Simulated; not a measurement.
# ⁸⁵Rb fingerprints of the forms of RbPH2O4

Method: Kohn–Sham DFT, PBE, plane waves and PAW, scalar-relativistic, 420 eV cutoff. Q(⁸⁵Rb) = 276.0 mb, I = 5/2. The cells come from the Materials Project (computed, not necessarily observed phases), with the atoms as given. Forces reach 0.2 eV/Å in them. Spin–orbit coupling is left out.

Q: Rank the structures by their largest ⁸⁵Rb |C_Q|, smallest first.
A.
RbPH2O4
```cif
data_RbPH2O4
_symmetry_space_group_name_H-M 'I-42d'
_symmetry_Int_Tables_number 122
_cell_length_a 7.6300
_cell_length_b 7.6300
_cell_length_c 7.4806
_cell_angle_alpha 90.000
_cell_angle_beta 90.000
_cell_angle_gamma 90.000
loop_
_atom_site_label
_atom_site_type_symbol
_atom_site_symmetry_multiplicity
_atom_site_Wyckoff_symbol
_atom_site_fract_x
_atom_site_fract_y
_atom_site_fract_z
Rb Rb 4 b 0.0000 0.0000 0.5000
H H 8 d 0.3651 0.2500 0.6250
P P 4 a 0.0000 0.0000 0.0000
O O 16 e 0.8594 0.9082 0.1181
```
B.
RbPH2O4
```cif
data_RbPH2O4
_symmetry_space_group_name_H-M 'P2_1/m'
_symmetry_Int_Tables_number 11
_cell_length_a 4.9017
_cell_length_b 6.2169
_cell_length_c 7.5463
_cell_angle_alpha 90.000
_cell_angle_beta 108.141
_cell_angle_gamma 90.000
loop_
_atom_site_label
_atom_site_type_symbol
_atom_site_symmetry_multiplicity
_atom_site_Wyckoff_symbol
_atom_site_fract_x
_atom_site_fract_y
_atom_site_fract_z
Rb Rb 2 e 0.7908 0.7500 0.7428
H3 H 2 e 0.8213 0.2500 0.6188
H5 H 2 b 0.5000 0.0000 0.0000
P P 2 e 0.2963 0.2500 0.7525
O9 O 2 e 0.0053 0.2500 0.5829
O11 O 2 e 0.5377 0.2500 0.6662
O13 O 4 f 0.2907 0.0448 0.8703
```
C.
RbPH2O4
Space group P2_1/c (No. 14); a = 8.3610, b = 6.5338, c = 9.4238 Å, β = 112.56°.

```
site  Wyckoff  site symmetry       x       y       z
  Rb       4e              1  0.7428  0.2370  0.2209
  H5       4e              1  0.9386  0.9226  0.0376
  H9       4e              1  0.6157  0.7836  0.1603
   P       4e              1  0.2680  0.2911  0.0137
 O17       4e              1  0.5808  0.7526  0.0453
 O21       4e              1  0.8765  0.9182  0.5955
 O25       4e              1  0.6411  0.6423  0.8204
 O29       4e              1  0.8140  0.5580  0.4856
```

A: B (6.97 MHz), A (15.8 MHz), C (22.6 MHz).

Timing: 3 timed runs behind this (inputs of 16 to 32 atoms) took 13 s to 2 min of wall time each, on one thread of Arm Neoverse V1 or Intel Xeon 6975P-C (Granite Rapids). Launch command: `dft run input.yaml --threads 1 --pin off --max-ram 2560MiB --backend cpu --events-out ev --progress --plain --runs-dir out`. The hosts were shared, and the program was a development build.
